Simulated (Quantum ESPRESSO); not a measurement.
**WO3 in Quantum ESPRESSO: convergence with k mesh**

Input of the first run (k mesh 1 × 1 × 1); the others differ in this setting and in those tied to it:

The input pw.in:

```
&CONTROL
  calculation = 'scf'
  prefix = 'pwscf'
  outdir = './tmp'
  pseudo_dir = './pseudo'
  tprnfor = .true.
  tstress = .true.
  disk_io = 'nowf'
/
&SYSTEM
  ibrav = 0
  nat = 4
  ntyp = 2
  ecutwfc = 45
  ecutrho = 360
  nbnd = 24
  occupations = 'smearing'
  smearing = 'fd'
  degauss = 0.00734986
/
&ELECTRONS
  conv_thr = 8d-10
  electron_maxstep = 120
  mixing_beta = 0.5
/
ATOMIC_SPECIES
W    183.8400 w_pbe_v1.2.uspp.F.UPF
O     15.9990 o_pbe_v1.2.uspp.F.UPF
CELL_PARAMETERS angstrom
   3.8062047500    0.0000000000    0.0000000000
   0.0000000000    3.8062047500    0.0000000000
   0.0000000000    0.0000000000    3.8062047500
ATOMIC_POSITIONS crystal
W      0.0000000000    0.0000000000    0.0000000000
O      0.5000000000    0.0000000000    0.0000000000
O      0.0000000000    0.5000000000    0.0000000000
O      0.0000000000    0.0000000000    0.5000000000
K_POINTS automatic
1 1 1 0 0 0
```

Potentials or basis: GBRV 1.5 PBE.

The run is started by

```sh
$ OMP_NUM_THREADS=1 pw.x -in pw.in > pw.out
```

The cell comes from a database or a generator and needn't be the stable form of this composition.

Hardware: 1 thread of Arm Neoverse V1, with other jobs on the host.

Task: The values tried are 1 × 1 × 1, 2 × 2 × 2, 3 × 3 × 3, 4 × 4 × 4, 5 × 5 × 5, 6 × 6 × 6, 7 × 7 × 7, 8 × 8 × 8, 10 × 10 × 10, loosest first. From which on does the pressure stay within 0.1 GPa of the tightest run that finished?

Result: From 4 × 4 × 4 on.

```csv
k mesh,"energy less the tightest run, at zero smearing (meV/atom)",pressure (GPa),SCF cycles,CPU time (s),peak memory (GiB)
1 × 1 × 1,6285.08,68.39,22,23,0.32
2 × 2 × 2,411.41,8.09,19,23,0.32
3 × 3 × 3,73.25,5.50,12,16,0.32
4 × 4 × 4,17.50,5.24,15,23,0.33
5 × 5 × 5,4.88,5.18,12,20,0.33
6 × 6 × 6,1.62,5.17,12,26,0.33
7 × 7 × 7,0.56,5.17,12,27,0.33
8 × 8 × 8,0.15,5.17,13,37,0.34
10 × 10 × 10,0.00,5.16,13,51,0.36
```

Against the tightest run, the energy stays within 1 meV/atom from 7 × 7 × 7 on. Meshes of other sizes hit other points, so gaps and Fermi surfaces needn't settle smoothly. The tightest run that finished is the yardstick and may itself not be fully converged.

Caveat, for the tightest run too: spin-orbit coupling is left out, which moves the levels of the heavy elements.

The version of Quantum ESPRESSO was 7.5.
